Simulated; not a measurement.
# Structure relaxation of HfCo

Computed with DFT PBE, scalar-relativistic, plane waves, PAW. Cutoff 420 eV, Γ-centred k mesh, Gaussian smearing, collinear spin, first started from parallel moments.

This is the end of a relaxation of cell and atoms.

```
Hf Co
1.0
     3.16909    0.00000    0.00000
     0.00000    3.16909    0.00000
     0.00000    0.00000    3.16909
Hf Co
1 1
Cartesian
  1.5845 1.5845 1.5845
  0.0000 0.0000 0.0000
```

The zero of energy is the elements' standard structures at the same level; no fitted shifts are applied.

Problem. What space group does it have?

Solution. Pm-3m (No. 221). Conventional cell: a = 3.169 Å. Around Hf lie 8 Co at 2.74 Å and 6 Hf at 3.17 Å; Co has 8 Hf at 2.74 Å and 6 Co at 3.17 Å.

Problem. What is its formation energy per atom?

Solution. -0.38 eV/atom.

Problem. Is it a metal?

Solution. Yes, bands cross the Fermi level on the 18×18×18 mesh.

Problem. What net moment does it keep?

Solution. 0.46 μB per atom, with site moments up to 1.07 μB.

The final run used a 18×18×18 mesh on its 2-atom cell and 0.10 eV smearing. For metals, differences of a few meV/atom aren't resolved. Spin–orbit coupling is left out.

Cost: 2 runs of about 2.2 core-minutes in all, on Arm Neoverse V2 (shared hosts).